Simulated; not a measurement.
Set up this calculation, as the native input.

| Quantity | Value |
| --- | --- |
| Task | band structure |
| Functional | LDA |
| Potentials or basis | all-electron LAPW, scalar-relativistic |
| Cutoff | 317 eV (chosen from the basis error) |
| Basis error allowed | 0.001 eV/atom |
| k mesh | 12 × 12 × 12 |
| Occupations | fermi-dirac, width 0.05 eV |
| Spin | collinear spin, ferromagnetic start |
| Starting moments | [0.6, 1.0] μB |

Crystal: CuNi.

```
Cu Ni
1.0
     1.23899    0.71533    4.07152
    -1.23899    0.71533    4.07152
     0.00000   -1.43066    4.07152
Cu Ni
1 1
Direct
  0.00000 0.00000 0.00000
  0.50000 0.50000 0.50000
```

The cell comes from a database or a generator and needn't be the stable form of this composition.

The input as run:

input.yaml

```yaml
crystal:
  lattice:
    - [1.2389857026, 0.7153287289, 4.0715166638]
    - [-1.2389857026, 0.7153287289, 4.0715166638]
    - [0.0, -1.4306574578, 4.0715166638]
  atoms:
    - { symbol: Cu, position: [0.0, 0.0, 0.0], spin: 0.6 }
    - { symbol: Ni, position: [0.5, 0.5, 0.5], spin: 1.0 }
kpoints:
  mp_grid: { grid: [12, 12, 12] }
  band_path:
    path:
      - [0.0, 0.0, 0.0]
      - [0.5, 0.0, 0.0]
      - [0.5, 0.1872448789, -0.1872448789]
    npoints: 12
scf:
  occupations: { method: fermi_dirac, width: 0.05 }
hamiltonian:
  xc: lda
  pseudopotentials: { kind: all_electron, lapw: { basis_error: 0.001 } }
magnetization:
  spin_polarized: true
output:
  forces: true
  stress: true
  eigenvalues: true
```

Potentials or basis: all-electron LAPW, scalar-relativistic.

Run with:

```bash
$ dft run input.yaml --threads 2 --pin off --max-ram 6144MiB --backend cpu --events-out ev --progress --plain --runs-dir out
```

It gave:

```json
{
 "Pressure": "-8.6 GPa",
 "Band gap along the path": "none (metal or under the smearing width)",
 "Net moment": "0.00 μB per cell",
 "Absolute moment": "0.00 μB per cell"
}
```

Caveat: the starting moments weren't kept.

Run time: 88 s on 2 threads of Intel(R) Xeon(R) Processor @ 2.70GHz, on a shared host, peak memory 1 GiB.
